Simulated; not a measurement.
TaRu:

```
Ta Ru
1.0
     1.65412   -2.34161    0.00000
     1.65412    2.34161    0.00000
     0.00000    0.00000    4.16242
Ta Ru
1 1
Cartesian
  1.6541 0.0000 2.0812
  0.0000 0.0000 0.0000
```

The cell comes from a database or a generator and needn't be the stable form of this composition.

Base run:

```yaml
Program: an electronic-structure code
Functional: PBEsol
Potentials_or_basis: all-electron LAPW, scalar-relativistic
Cutoff: 296 eV (chosen from the basis error)
Basis_error_allowed: 0.001 eV/atom
k_mesh: 10 × 10 × 7
Occupations: fermi-dirac, width 0.05 eV
Spin: no spin polarisation
```

Its results: pressure -8.7 GPa.

Problem. The run is repeated on the same cell with these changes: functional from PBEsol to LDA. What comes out?

Solution. Pressure -13.9 GPa.

LDA binds more tightly than PBEsol, so the same cell stands under less pressure.

Wall-clock times with 2 atoms in the input: PBEsol band structure, 83 s; LDA band structure, 84 s. They ran on one thread of Intel Xeon Platinum 8259CL (Skylake/Cascade Lake). Each time covers all that its run computed. The hosts were shared, and the program was a development build.
